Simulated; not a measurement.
Re: energy less free atoms and pressure against volume scale

Periodic Kohn-Sham DFT of a crystal at fixed atoms, scaled to volume_scale times the given cell; pressure positive in compression, energy less spherical unpolarised free atoms, largest_vzz the field gradient of largest size among the nuclei. The results are calculated, by an electronic-structure code.

The cell before it is scaled or strained (space group Fm-3m, No. 225):
```
cell vectors (Å)
   0.0000     1.9750     1.9750
   1.9750     0.0000     1.9750
   1.9750     1.9750     0.0000
atoms (fractions of the cell vectors)
Re  0.00000  0.00000  0.00000
```

Settings of every row: method all-electron LAPW; functional PBE; relativity scalar; k mesh 14x14x14; filling fermi-dirac; smearing width 0.05 eV; basis error target 0.25 meV/atom; nucleus gaussian.

Atom start moment: 0 on all atoms.

Limits: cell far from its zero-pressure volume; no spin-orbit coupling on heavy atoms.

```csv
row,volume scale,V (Å³/atom),energy less free atoms (eV/atom),pressure (GPa)
1,0.9405,14.491,-11.454,13.504
2,0.97,14.945,?,?
3,1,15.407,-11.4634,-9.002
4,1.03,15.87,-11.4243,-17.825
5,1.06,16.332,-11.3619,-25.264
```

Question: what energy less free atoms and pressure should row 2 give?

Worked fit of energy less free atoms. Take u = (V_r/V)^(2/3) − 1 with V_r = 15.639 Å³ an atom, which is twice the finite (Eulerian) strain; such expansions in the strain, on which the Birch-Murnaghan equation of state is built, carry the rest volume and the bulk modulus. The shown rows have u = 0.05214, 0.01001, -0.00973, -0.02849. Least squares give energy less free atoms = −11.44704 − 1.9808 × u + 35.425 × u² eV/atom; a straight line predicts inner rows, each left out in turn, worse (root mean square 0.035 against 0.00023 eV/atom). The rows lie off it by 0.0000, -0.0001, 0.0001, 0.0000. Its lowest point lies at u = 0.0280, or V = 15.01 Å³ an atom, and the curvature there gives the bulk modulus at fixed shape and fractions, B = (4/9)(1 + u)² E″(u)/V = 355 GPa. The withheld row has u = 0.03072, so the fit gives −11.44704 − 1.9808 × (0.03072) + 35.425 × (0.03072)² = -11.4745 eV/atom.

The calculation gave -11.4747 eV/atom. The fit lies 0.0002 eV/atom (0.18 % of the column's range) above it; its largest miss of a shown row is 0.0001 eV/atom.

Worked fit of pressure. Take u = (V_r/V)^(2/3) − 1 with V_r = 15.639 Å³ an atom, which is twice the finite (Eulerian) strain; such expansions in the strain, on which the Birch-Murnaghan equation of state is built, carry the rest volume and the bulk modulus. The shown rows have u = 0.05214, 0.01001, -0.00973, -0.02849. Least squares give pressure = −13.6132 + 448.05 × u + 1380.87 × u² GPa; a straight line predicts inner rows, each left out in turn, worse (root mean square 1.4 against 0.035 GPa). The rows lie off it by 0.002, -0.012, 0.017, -0.007 (root mean square 0.011 GPa). The pressure vanishes at u = 0.0280, or V = 15.01 Å³ an atom, and there the bulk modulus at fixed shape and fractions is B = −V dP/dV = (2/3)(1 + u) dP/du = 360 GPa. The withheld row has u = 0.03072, so the fit gives −13.6132 + 448.05 × (0.03072) + 1380.87 × (0.03072)² = 1.454 GPa.

The calculation gave 1.428 GPa. The fit lies 0.026 GPa (1.8 % of the value, 0.067 % of the column's range) above it; its largest miss of a shown row is 0.017 GPa.

Run times: 5 timed runs behind this took 18 to 32 s of wall time each (median 23 s), on one thread of AMD EPYC 7R43 (Zen 3). Launch command: `dft run input.yaml --threads 1 --pin off --max-ram 2048MiB --backend cpu --events-out ev --progress --plain --runs-dir out`. The hosts were shared, so the times are rough. The program was a development build.
